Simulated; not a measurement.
# Fe (Im-3m): further runs, part 2 of 2

## (3) Single point, LDA, non-collinear spin, random start, 11.30 Å³/atom (volume scaled by 0.94)

File input.yaml:

```yaml
crystal:
  lattice:
    - [-1.4135427549, 1.4135427549, 1.4135427549]
    - [1.4135427549, -1.4135427549, 1.4135427549]
    - [1.4135427549, 1.4135427549, -1.4135427549]
  atoms:
    - { symbol: Fe, position: [0.0, 0.0, 0.0], spin: 2.549, spin_axis: [-0.576212, 0.815875, 0.048246] }
kpoints:
  mp_grid: { grid: [10, 10, 10] }
scf:
  occupations: { method: gaussian, width: 0.15 }
hamiltonian:
  xc: lda
  pseudopotentials: { kind: all_electron, lapw: { basis_error: 0.001 } }
magnetization:
  noncollinear: true
output:
  forces: true
  stress: true
  eigenvalues: true
```

Potentials or basis: all-electron LAPW, scalar-relativistic.

The run is started by

```bash
> dft run input.yaml --threads 2 --pin off --max-ram 6144MiB --backend cpu --events-out ev --progress --plain --runs-dir out
```

What it wrote:

```text
Warning: RAYON_NUM_THREADS=2 ignored (pool sized by the plan → 2); use --threads N
LAPW: plane waves up to 9.128 Å⁻¹, error target 1.0e-3 eV per atom; small_component_spin mean_spin; Fe in spheres of 1.224 Å, 16 of its electrons in bands, Dirac shells [] (how accurate: hamiltonian.pseudopotentials.lapw.basis_error, Limitations)
Engine: dft, aarch64-unknown-linux-gnu
Pseudopotentials: kind: all_electron
Pseudopotential: Fe, LAPW, valence charge 16, lapw/all_electron/scalar/gaussian/Fe, Koelling and Harmon's equation, gaussian nucleus
Functional definition: SPW92
  exchange = slater_x
  correlation = pw_c
this run first makes a single point of its starting geometry on two collinear spin channels, or without spin where it has no moments, for its own SCFs to start from. `scf.lower_state_search: off` leaves that single point out
Crystal: 1 atoms, lattice volume = 11.298 Å³
Basis set: ecut = 317.45656855530495 eV, 141 PW (Γ), exchange–correlation at level 2
Bands: 14, of which v1, the nominal top of the filled ones, is band 8 counted from 1 (7 counted from 0)
Symmetry: 48 space group operations
Space group: Im-3m (ITA 229), of the structure as read, at distance tolerance 2.2e-5 Å
Magnetic group: BNS 229.140 (UNI 1642), of the structure as read, at distance tolerance 2.2e-5 Å
k-points: 47 of 1000
Non-local potential: Fe, projectors of the file, none
Initial density: superposition of atomic densities (chi_scale 0.1, normalization cell)
Starting moments: Σ|m| = 2.549 μB on 1 of 1 site
Initial wavefunctions: plane waves of lowest kinetic energy (no species holds an atomic orbital)
Functional: x = slater, c = lda
iter 1 solved again at ethr=3.09e-5 eV; its pass at ethr=1.00e-1 eV (dr2=4.94e-3 eV) is discarded
SCF iter   1: F=—  HF=-34573.553069 eV  |F-HF|=—  |Δ(HF+E_count)|=         —  Δρ=1.92e-2 (↑1.88e-2 ↓1.92e-2)  dr2=5.02e-3  dr2_m=3.42e-2  M=2.146 μB ∫|m|=2.169 μB  β_m=0.30  ethr=3.09e-5  ⟨swp⟩=3.5  Hψ=10207  notcnv=0
Mixer restart at iter 1: flushing history
preconditioner: auto → none  [metal: Δε(μ)=0.012 eV  Ē_g=15.155 eV  σ=0.150 eV  W_gap=0.05  n_scr=0 (ndim 8)  ℏωp=31.2 eV  f_vac=0.000  D(μ)=0.95/eV (n_scr^D=12)]
[...]
SCF 1 converged in 9 iterations: F = -34573.617576 eV  dr2 = 5.52e-13
[...]
SCF iter   6: F=-34573.616807 eV  HF=-34573.616807 eV  |F-HF|=7.28e-12  |Δ(HF+E_count)|=   4.05e-8  Δρ=1.56e-7  dr2=5.11e-14  dr2_m=9.44e-13  ethr=1.24e-12 (applied; sched 1.00e-12)  |M|=2.12e0 ∫|m|=2.20e0 μB  β_m=0.77  ⟨swp⟩=3.3  Hψ=3434  notcnv=0
SCF iter   7: F=—  HF=-34573.617570 eV  |F-HF|=—  |Δ(HF+E_count)|=         —  Δρ=6.86e-7  dr2=2.70e-11  dr2_m=4.91e-12  ethr=1.04e-12 (applied; sched 1.00e-12)  |M|=2.12e0 ∫|m|=2.20e0 μB  β_m=0.77  ⟨swp⟩=2.1  Hψ=2989  notcnv=0
the basis was enlarged: its passes take 5.2 MiB over the memory plan, 2 of 2 planned eigensolver slots
SCF iter   8: F=-34573.617577 eV  HF=-34573.617577 eV  |F-HF|=1.39e-9  |Δ(HF+E_count)|=   6.43e-6  Δρ=2.54e-7  dr2=1.75e-13  dr2_m=2.50e-12  ethr=1.25e-12 (applied; sched 1.00e-12)  |M|=2.12e0 ∫|m|=2.20e0 μB  ⟨swp⟩=4.0  Hψ=3696  notcnv=0
SCF 2 converged in 8 iterations: F = -34573.617577 eV  dr2 = 1.75e-13
WARN: this state was not checked for a lower one beside it: the run's test of it (scf.lower_state_search) could not run behind this SCF: none is made under non-collinear spin (noncollinear)
SCF converged after 8 iterations
Magnetization: |M| = 2.1239 μB,  M = (-1.2238, +1.7328, +0.1025) μB
Absolute magnetization: 2.1962 μB (∫|m|)
  site 0: m = (-1.2441, +1.7615, +0.1042) μB, |m| = 2.1591 μB  (R = 1.22 Å)
Free energy (F): -34573.617577 eV
Harris-Foulkes:  -34573.617577 eV  (|F-HF|=1.39e-9)
Internal energy: -34573.608268 eV  (E = F + TS)
E sigma→0 (E₀):  -34573.612922 eV
Entropy (-TS):   -0.009308 eV (-9.308 meV/atom)
Fermi energy:    18.460980 eV
--- Per-component energies (eV) ---
  E_band       = -210.403636
  E_kinetic    = 35030.318581
  E_xc         = -1460.680543
  E_electrostatic = -68143.246307  (all electrons and nuclei)
  E_smearing   = -0.009308  (= −TS)
  E_closure    = 0.000000  (closes the sum)
  E_atoms      = -34563.488450  (free atoms, spherical and without spin; not in F)
  Σ components = -34573.617577   (vs F -34573.617577, Δ=0.00e0)
  Basis errors (estimates in eV, not in F): energy 2.8e-4 per atom: plane waves 2.4e-4 (1.2e-4 summed), levels above the bands 0.0e0, relativity 4.5e-9, radial functions 4.2e-5, core shells 6.9e-9; eigenvalues (radial functions only) 1.0e-6; not estimated: angular momenta, meshes, grids; target (lapw.basis_error) 1.0e-3; muffin-tin radii Fe 1.224 Å
--- Forces (eV/Å), atoms counted from 1 ---
  atom   1  Fe     0.00000000    -0.00000000     0.00000000
  max |Σ_I F_I| component: 7.15e-29 eV/Å
--- Stress (GPa, compression-positive) ---
      -17.169854      -0.000000       0.000000
       -0.000000     -17.169854       0.000000
        0.000000       0.000000     -17.169854
  P = ⅓ Tr σ = -17.1699 GPa (-171.699 kbar)
--- Band table (eV; the first three rows and the last of 47) ---
  k-point 0: bands = ["-68.8586", "-66.4212", "-35.0295", "-35.0295", "-35.0295", "-32.6512", "-32.6512", "-32.6512", "9.7789", "10.1399", "16.0884", "16.0884", "16.0884", "17.4577", "17.4577", "17.9114", "17.9114", "17.9114", "19.8025", "19.8025", "42.7151", "42.7151", "42.7151", "42.8525"]
  k-point 1: bands = ["-68.8505", "-66.4125", "-35.0718", "-35.0435", "-35.0295", "-32.6978", "-32.6664", "-32.6512", "10.1918", "10.5564", "15.9740", "16.0730", "16.3138", "17.3514", "17.4671", "17.7772", "17.8817", "18.1553", "19.6677", "19.8132", "40.6061", "41.0017", "42.1712", "42.3946"]
  k-point 2: bands = ["-68.8294", "-66.3895", "-35.1818", "-35.0801", "-35.0294", "-32.8188", "-32.7062", "-32.6513", "11.3330", "11.7246", "15.6827", "15.9711", "16.9353", "17.2368", "17.4379", "17.5006", "17.7138", "18.8320", "19.4926", "19.8541", "36.3887", "37.0859", "40.3275", "40.6596"]
  k-point 46: bands = ["-68.7115", "-66.2622", "-35.3420", "-35.3420", "-35.3420", "-32.9918", "-32.9918", "-32.9918", "13.5553", "13.5553", "15.1581", "15.1581", "18.5846", "18.5846", "18.5846", "20.6708", "20.6708", "20.6708", "28.1215", "28.1215", "28.1215", "28.5799", "28.5799", "28.5799"]
```

Wall time 17 s (2 threads of Arm Neoverse V2, shared host); peak memory 0.4 GiB.

What came out:

```
Free energy            : -34573.6176 eV
Pressure               : -17.2 GPa
Band gap on the k mesh : none (metal or under the smearing width)
Net moment             : 2.12 μB per cell
Absolute moment        : 2.20 μB per cell
```

Caveat: the k mesh is thin for a metal, which can move the energy by tens of meV per atom; the magnetic state may not be the lowest.

## (4) Single point, LDA, non-collinear spin, random start, 11.54 Å³/atom (volume scaled by 0.96)

input.yaml: that of step 3 with these lines changed.

```diff
@@ -2,5 +2,5 @@
   lattice:
-    - [-1.4135427549, 1.4135427549, 1.4135427549]
-    - [1.4135427549, -1.4135427549, 1.4135427549]
-    - [1.4135427549, 1.4135427549, -1.4135427549]
+    - [-1.4234976093, 1.4234976093, 1.4234976093]
+    - [1.4234976093, -1.4234976093, 1.4234976093]
+    - [1.4234976093, 1.4234976093, -1.4234976093]
   atoms:
```

The run is started by

```bash
> dft run input.yaml --threads 2 --pin off --max-ram 6144MiB --backend cpu --events-out ev --progress --plain --runs-dir out
```

It took 17 s on 2 threads of Arm Neoverse V2, shared host; peak memory 0.4 GiB.

It converged, with:

| Item | Value |
| --- | --- |
| Free energy | -34573.5889 eV |
| Pressure | -21.0 GPa |
| Band gap on the k mesh | none (metal or under the smearing width) |
| Net moment | 2.13 μB per cell |
| Absolute moment | 2.21 μB per cell |

Caveat: the k mesh is thin for a metal, which can move the energy by tens of meV per atom; the magnetic state may not be the lowest.

## (5) Single point, LDA, non-collinear spin, random start, 11.78 Å³/atom (volume scaled by 0.98)

input.yaml: that of step 4 with these lines changed.

```diff
@@ -2,5 +2,5 @@
   lattice:
-    - [-1.4234976093, 1.4234976093, 1.4234976093]
-    - [1.4234976093, -1.4234976093, 1.4234976093]
-    - [1.4234976093, 1.4234976093, -1.4234976093]
+    - [-1.4333151444, 1.4333151444, 1.4333151444]
+    - [1.4333151444, -1.4333151444, 1.4333151444]
+    - [1.4333151444, 1.4333151444, -1.4333151444]
   atoms:
```

The run is started by

```bash
> dft run input.yaml --threads 2 --pin off --max-ram 6144MiB --backend cpu --events-out ev --progress --plain --runs-dir out
```

Wall time 16 s (2 threads of Arm Neoverse V2, shared host); peak memory 0.4 GiB.

It converged, with:

```
Free energy            : -34573.5549 eV
Pressure               : -24.3 GPa
Band gap on the k mesh : none (metal or under the smearing width)
Net moment             : 2.14 μB per cell
Absolute moment        : 2.22 μB per cell
```

Caveat: the k mesh is thin for a metal, which can move the energy by tens of meV per atom; the magnetic state may not be the lowest.

## (6) Single point, LDA, non-collinear spin, random start, 12.02 Å³/atom

input.yaml: that of step 5 with these lines changed.

```diff
@@ -2,5 +2,5 @@
   lattice:
-    - [-1.4333151444, 1.4333151444, 1.4333151444]
-    - [1.4333151444, -1.4333151444, 1.4333151444]
-    - [1.4333151444, 1.4333151444, -1.4333151444]
+    - [-1.443, 1.443, 1.443]
+    - [1.443, -1.443, 1.443]
+    - [1.443, 1.443, -1.443]
   atoms:
```

Potentials or basis: all-electron LAPW, scalar-relativistic.

The run is started by

```bash
> dft run input.yaml --threads 2 --pin off --max-ram 6144MiB --backend cpu --events-out ev --progress --plain --runs-dir out
```

It took 17 s on 2 threads of Arm Neoverse V2, shared host; peak memory 0.4 GiB.

Results (log left out):

| Item | Value |
| --- | --- |
| Free energy | -34573.5164 eV |
| Pressure | -27.0 GPa |
| Band gap on the k mesh | none (metal or under the smearing width) |
| Net moment | 2.16 μB per cell |
| Absolute moment | 2.24 μB per cell |

Caveat: the k mesh is thin for a metal, which can move the energy by tens of meV per atom; the magnetic state may not be the lowest.

## (7) Single point, LDA, non-collinear spin, random start, 12.26 Å³/atom (volume scaled by 1.02)

input.yaml: that of step 6 with these lines changed.

```diff
@@ -2,5 +2,5 @@
   lattice:
-    - [-1.443, 1.443, 1.443]
-    - [1.443, -1.443, 1.443]
-    - [1.443, 1.443, -1.443]
+    - [-1.4525565699, 1.4525565699, 1.4525565699]
+    - [1.4525565699, -1.4525565699, 1.4525565699]
+    - [1.4525565699, 1.4525565699, -1.4525565699]
   atoms:
```

The run is started by

```bash
> dft run input.yaml --threads 2 --pin off --max-ram 6144MiB --backend cpu --events-out ev --progress --plain --runs-dir out
```

Run time: 16 s. Hardware: 2 threads of Arm Neoverse V2, shared host; peak memory 0.4 GiB.

Results (log left out):

```
Free energy            : -34573.4742 eV
Pressure               : -29.2 GPa
Band gap on the k mesh : none (metal or under the smearing width)
Net moment             : 2.18 μB per cell
Absolute moment        : 2.27 μB per cell
```

Caveat: the k mesh is thin for a metal, which can move the energy by tens of meV per atom; the magnetic state may not be the lowest.

## (8) Single point, LDA, non-collinear spin, random start, 12.50 Å³/atom (volume scaled by 1.04)

input.yaml: that of step 7 with these lines changed.

```diff
@@ -2,5 +2,5 @@
   lattice:
-    - [-1.4525565699, 1.4525565699, 1.4525565699]
-    - [1.4525565699, -1.4525565699, 1.4525565699]
-    - [1.4525565699, 1.4525565699, -1.4525565699]
+    - [-1.4619890197, 1.4619890197, 1.4619890197]
+    - [1.4619890197, -1.4619890197, 1.4619890197]
+    - [1.4619890197, 1.4619890197, -1.4619890197]
   atoms:
```

The run is started by

```bash
> dft run input.yaml --threads 2 --pin off --max-ram 6144MiB --backend cpu --events-out ev --progress --plain --runs-dir out
```

It took 16 s on 2 threads of Arm Neoverse V2, shared host; peak memory 0.4 GiB.

Results (log left out):

```yaml
Free_energy: -34573.4292 eV
Pressure: -30.7 GPa
Band_gap_on_the_k_mesh: none (metal or under the smearing width)
Net_moment: 2.22 μB per cell
Absolute_moment: 2.31 μB per cell
```

Caveat: the k mesh is thin for a metal, which can move the energy by tens of meV per atom; the magnetic state may not be the lowest.

## (9) Single point, LDA, non-collinear spin, random start, 12.74 Å³/atom (volume scaled by 1.06)

input.yaml: that of step 8 with these lines changed.

```diff
@@ -2,5 +2,5 @@
   lattice:
-    - [-1.4619890197, 1.4619890197, 1.4619890197]
-    - [1.4619890197, -1.4619890197, 1.4619890197]
-    - [1.4619890197, 1.4619890197, -1.4619890197]
+    - [-1.4713013028, 1.4713013028, 1.4713013028]
+    - [1.4713013028, -1.4713013028, 1.4713013028]
+    - [1.4713013028, 1.4713013028, -1.4713013028]
   atoms:
```

Potentials or basis: all-electron LAPW, scalar-relativistic.

The run is started by

```bash
> dft run input.yaml --threads 2 --pin off --max-ram 6144MiB --backend cpu --events-out ev --progress --plain --runs-dir out
```

Run time: 16 s. Hardware: 2 threads of Arm Neoverse V2, shared host; peak memory 0.4 GiB.

It converged, with:

```yaml
Free_energy: -34573.3823 eV
Pressure: -31.7 GPa
Band_gap_on_the_k_mesh: none (metal or under the smearing width)
Net_moment: 2.28 μB per cell
Absolute_moment: 2.38 μB per cell
```

Caveat: the k mesh is thin for a metal, which can move the energy by tens of meV per atom; the magnetic state may not be the lowest.

## (10) Equation of state, LDA, non-collinear spin, random start

Potentials or basis: all-electron LAPW, scalar-relativistic.

This step only gathers the single runs of the series.

What came out:

- Equilibrium volume: 10.62 Å³/atom (rough: see the caveat)
- Bulk modulus: 341 GPa (rough)

Energy against volume, from the lowest point:
| volume (Å³/atom) | energy (meV/atom) |
| --- | --- |
| 11.298 | 0.00 |
| 11.538 | 28.66 |
| 11.778 | 62.64 |
| 12.019 | 101.17 |
| 12.259 | 143.40 |
| 12.499 | 188.41 |
| 12.740 | 235.32 |

Caveat: the minimum lies near or beyond the end of the volumes run.
